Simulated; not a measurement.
## Fe: stiffness from a series of strains

```xyz
1
Lattice="0.0000 1.9417 1.9651 1.4984 0.0000 1.9651 1.4984 1.9417 0.0000" Properties=species:S:1:pos:R:3 pbc="T T T"
Fe    0.0000    0.0000    0.0000
```

The cell is the one relaxed in the Materials Project (mp-1271068), not relaxed further here; entries there can be hypothetical.

The magnetic state is the one reached from the start moments; no search over orders was made, so it needn't be the ground state.

Method: DFT, PBE, all-electron LAPW, scalar-relativistic.

The runs use a Γ-centred 16×16×16 k mesh, Fermi–Dirac smearing of 0.05 eV, basis error target 0.5 meV/atom, spin-polarised from start moments Fe 3 μB.

The strain is applied along the Cartesian axes of the cell as listed (γ is the engineering shear, twice εxy = εyz = εzx). Fractional coordinates are held (clamped ions).

σ is the change of stress from the unstrained cell, whose pressure is -0.61 GPa (positive in compression); in σ tension is positive, so slopes are stress–strain coefficients at that pressure. In a metal the k mesh adds noise.

Only quantities that a quadratic follows smoothly over the whole series are listed; rougher ones are left out.

```
      γ  σxy (GPa)  σyz (GPa)
-0.0300      -2.93      -2.31
-0.0200      -1.94      -1.60
-0.0100      -0.94      -0.81
 0.0000       0.00       0.00
 0.0200       2.04       1.73
 0.0300       3.19       2.56
```

(1) Fit the series and read off the stiffness at zero strain.

(2) One run, at γ = 0.0100, is withheld. Predict its row.

Results:

(1) Least-squares fits y = p0 + p1 x + p2 x² to the rows give σxy (GPa): p1 = 101, p2 = 120; σyz (GPa): p1 = 81.8, p2 = 140.

(2) The fits give 1.04, 0.83; the run gave 1.00, 0.87.

Timing: 7 timed runs behind this needed 2.4 to 4.9 min of wall time each (median 4.2 min), on one thread of various Arm Neoverse and Intel Xeon processors. Launch command: `dft run input.yaml --threads 1 --pin off --max-ram 3072MiB --backend cpu --events-out ev --progress --plain --runs-dir out`. The hosts were shared, and the program was a development build.
